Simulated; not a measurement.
# A short bond in Na$_{2}$S

```xyz
3
Lattice="0.0000 3.2492 3.2492 3.2492 0.0000 3.2492 3.2492 3.2492 0.0000" Properties=species:S:1:pos:R:3 pbc="T T T"
Na    1.6246    1.6246    1.6246
Na    4.8737    4.8737    4.8737
S     0.0000    0.0000    0.0000
```

The cell is Materials Project entry mp-648, used as a structure alone.

Its shortest bond, of 2.814 Å between atom 1 (Na) and the nearest image of atom 3 (S), is scaled by moving both atoms along it, with the cell held and the other atoms too. The force apart is half the difference of the two atoms' forces along the bond; it holds the pull and push of their other neighbours too.

All numbers are r²SCAN results (scalar-relativistic) from the program, with a Γ-centred 6×6×6 k mesh, Fermi–Dirac smearing of 0.03 eV, no spin polarisation. Methods: LAPW: all electrons, basis error target 1 meV/atom; PAW: frozen-core files, cutoff 500 eV; crystal datasets: all electrons, by PAW datasets that the program makes for each cell; PAW (cutoff 600 eV): frozen-core files, cutoff 600 eV.

Energies are extrapolated to zero smearing and count from the unscaled cell; pressure is positive in compression; gaps take the mesh and a band path. No temperature or zero-point motion is included.

The PAW files were made under PBE.

```json
{"bond (Å)": "2.814", "force apart (eV/Å)": "0.00", "P LAPW (GPa)": "0.17", "ΔE LAPW (eV/atom)": "0.000", "P PAW − LAPW (GPa)": "0.02", "ΔE PAW − LAPW (meV/atom)": "0.0", "force PAW − LAPW (eV/Å)": "0.000"}
{"bond (Å)": "2.307", "force apart (eV/Å)": "2.47", "P LAPW (GPa)": "3.16", "ΔE LAPW (eV/atom)": "0.158", "P PAW − LAPW (GPa)": "0.02", "ΔE PAW − LAPW (meV/atom)": "0.4", "force PAW − LAPW (eV/Å)": "0.006"}
{"bond (Å)": "1.801", "force apart (eV/Å)": "14.49", "P LAPW (GPa)": "19.34", "ΔE LAPW (eV/atom)": "1.337", "P PAW − LAPW (GPa)": "-0.03", "ΔE PAW − LAPW (meV/atom)": "-0.1", "force PAW − LAPW (eV/Å)": "-0.035"}
{"bond (Å)": "1.632", "force apart (eV/Å)": "?", "P LAPW (GPa)": "30.0", "ΔE LAPW (eV/atom)": "2.404", "P PAW − LAPW (GPa)": "-0.16", "ΔE PAW − LAPW (meV/atom)": "-4.6", "force PAW − LAPW (eV/Å)": "-0.147"}
```

(1) What belongs in the row "1.632", column "force apart (eV/Å)"?

(2) At the last bond length, how far do crystal datasets and PAW (cutoff 600 eV) lie from LAPW in pressure and in the largest force component?

## Answers

(1) 24.08.

(2) crystal datasets: 0.00 GPa, 0.001 eV/Å; PAW (cutoff 600 eV): -0.16 GPa, 0.086 eV/Å, on a LAPW pressure of 30.0 GPa.

Cost: 10 timed runs behind this (inputs of 3 atoms) took 2.6 to 30 s of wall time each (median 5.6 s), on one thread of Intel Xeon 6975P-C (Granite Rapids). Launch command: `dft run input.yaml --threads 1 --pin off --max-ram 3072MiB --backend cpu --events-out ev --progress --plain --runs-dir out`. The hosts were shared, and the program was a development build.
